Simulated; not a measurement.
# K3LuSi2O7: do the settings matter for the field gradients?

Cell: a Materials Project structure (computed, not necessarily an observed phase), taken as it stands.

Space group P6_3/mmc (No. 194); a = 5.7652, c = 14.0642 Å, γ = 120.00°.

```
site  Wyckoff  site symmetry       x       y       z
  K1       4f            3m.  0.3333  0.6667  0.4084
  K5       2b           -6m2  0.0000  0.0000  0.2500
  Lu       2a           -3m.  0.0000  0.0000  0.5000
  Si       4f            3m.  0.3333  0.6667  0.8687
 O13      12k            .m.  0.3549  0.1775  0.0948
 O23       2d           -6m2  0.3333  0.6667  0.7500
```

One atom of each set is listed.

Reference run. Computed with an electronic-structure code: DFT, PBE, plane waves and PAW, scalar-relativistic, 420 eV cutoff, Γ-centred 5×5×2 k-points, Fermi–Dirac smearing 0.02 eV.

Question: The input is changed as follows: `scf.initial_density.chi_scale`: not typed → 0.0; `scf.mixing.algorithm`: not typed → anderson; `scf.mixing.beta`: not typed → 0.5; `scf.mixing.ndim`: not typed → 8; `basis.ecutwfc`: not typed → 14.7 Ry. What happens to V_zz (10²¹ V/m²) and η?

Answer: 

```
site  V_zz reference  η reference  V_zz changed  η changed
  K1            3.92         0.00          3.62       0.00
  K5           -3.68         0.00         -3.38       0.00
  Lu           -2.37         0.00         -2.65       0.00
  Si            2.52         0.00          2.63       0.00
 O13            5.12         0.06          4.03       0.05
 O23            9.46         0.00          7.30       0.00
```

The largest change of V_zz is on O23, from 9.46 to 7.30. In per cent, |V_zz| changes by -8 on K, +12 on Lu, +4 on Si, -23 to -21 on O (all sites that start above 0.5). At these positions the changed run has forces up to 0.4 eV/Å, so its atoms aren't at their own equilibrium. Its pressure is 4 GPa, against 1 GPa in the reference run. SCF iterations: 9 and 12. New warnings: cutoff below recommended. In the changed run the cutoff of 200 eV lies below the one recommended for these PAW files, so its values aren't converged ones.

On the reference run: Without spin–orbit coupling the gradients at and beside Lu can be off by some per cent, at some sites by more.

Of two timed runs behind this (inputs of 26 atoms), the shorter took 22 s of wall time and the longer 47 s, on one thread of Arm Neoverse V2. Launch command: `dft run input.yaml --threads 1 --pin off --max-ram 2560MiB --backend cpu --events-out ev --progress --plain --runs-dir out`. The hosts were shared with other jobs. The program was a development build.
